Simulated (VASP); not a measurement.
Runs of VASP 6.6.1 on MgO2. The structure is cubic, space group Pa-3 (No. 205). Conventional cell: a = 4.829 Å, b = 4.829 Å, c = 4.829 Å, α = 90.00°, β = 90.00°, γ = 90.00°. Around Mg (site symmetry -3) lie 6 O at 2.07 Å. Around O (site symmetry 3) lie 1 O at 1.50 Å. The cell is a database's computed one.

| level | gap on the mesh (eV) | pressure (GPa) | relaxed volume (Å³/atom) | largest force (eV/Å) |
| --- | --- | --- | --- | --- |
| rev-vdW-DF2 | 3.82 | 0.0 | 9.53 | 0.01 |
| vdW-DF-cx | 3.87 | 0.0 | 9.51 | - |
| vdW-DF | 3.70 | 0.0 | 9.97 | - |
| BEEF-vdW | 3.89 | 0.0 | 9.83 | - |
| vdW-DF2 | 3.48 | 0.0 | 9.97 | - |
| optPBE-vdW | 3.76 | 0.0 | (d) | 0.01 |
| optB86b-vdW | (a) | -0.1 | 9.53 | 0.01 |
| optB88-vdW | (b) | -0.1 | (c) | - |

Alike in all rows: task relaxation of cell and atoms; potentials or basis VASP PAW PBE potentials, release 64 (Mg, O); no spin polarisation; cell relaxed; k mesh 6 × 6 × 6; cutoff (eV) 600; smearing fermi-dirac 0.05 eV.

**Question.** Estimate the missing entries.

**Answer.** (a) 3.84; (b) 3.80; (c) 9.56; (d) 9.73.

Caveats: the PAW data sets were made with another functional, which shifts forces and pressure a little.

A k mesh can miss the band edges.

Runs at the PBE level aren't shown here.

Timing: 8 timed runs behind this (inputs of 12 atoms) needed 4.2 to 9.7 min of wall time each (median 6 min), on one MPI rank of Intel Xeon 6975P-C (Granite Rapids). For example: optB86b-vdW cell relaxation, 4.2 min; vdW-DF2 cell relaxation, 9.7 min. The times give a sense of scale, and aren't a controlled comparison. The hosts were shared with other jobs, which can slow a run.
